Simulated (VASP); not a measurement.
Runs of VASP 6.6.1 on WO2. It takes space group P4_2/mnm (No. 136, tetragonal). The conventional cell has a = 4.965 Å, b = 4.965 Å, c = 2.677 Å, α = 90.00°, β = 90.00°, γ = 90.00°. W (site symmetry mmm) has 6 O at 1.97 to 2.04 Å as nearest neighbours. O (site symmetry m2m) has 3 W at 1.97 to 2.04 Å as nearest neighbours. The cell comes from a database or a generator and needn't be the stable form of this composition.

```csv
potentials or basis,k mesh,cutoff (eV),smearing,gap on the mesh (eV),pressure (GPa),largest force (eV/Å)
"VASP PAW PBE potentials, release 64 (W_sv, O)",14 × 8 × 8,700,gaussian 0.1 eV,none,(a),0.01
"VASP PAW PBE potentials, release 64 (W_sv, O_h)",14 × 8 × 8,900,gaussian 0.1 eV,none,-0.5,-
"VASP PAW PBE potentials, release 64 (W_sv, O)",14 × 8 × 8,520,gaussian 0.5 eV,none,0.6,0.01
"VASP PAW PBE potentials, release 64 (W_sv, O)",22 × 12 × 22,520,gaussian 0.1 eV,none,0.2,0.01
```

Alike in all rows: task single point; level PBEsol; no spin polarisation; cell as given.

Q: Estimate the missing entries.

A: (a) -0.1.

Caveats: the PAW data sets were made with another functional, which shifts forces and pressure a little; the cutoff is under 1.25 times the usual one of these potentials, so pressure, stress and relaxed cells hold a basis-set (Pulay) error (some runs).

A k mesh can miss the band edges, and the runs leave out spin-orbit coupling on W.

A gap of «none» marks a metal or a gap under the smearing width.

Cost: 4 timed runs behind this (PBEsol single point; inputs of 6 atoms) needed 4.6 to 27 min of wall time each, on one MPI rank of Intel Xeon 6975P-C (Granite Rapids). Launch command: `mpirun -np 1 vasp_std > vasp.out`. The hosts were shared with other jobs, which can slow a run.
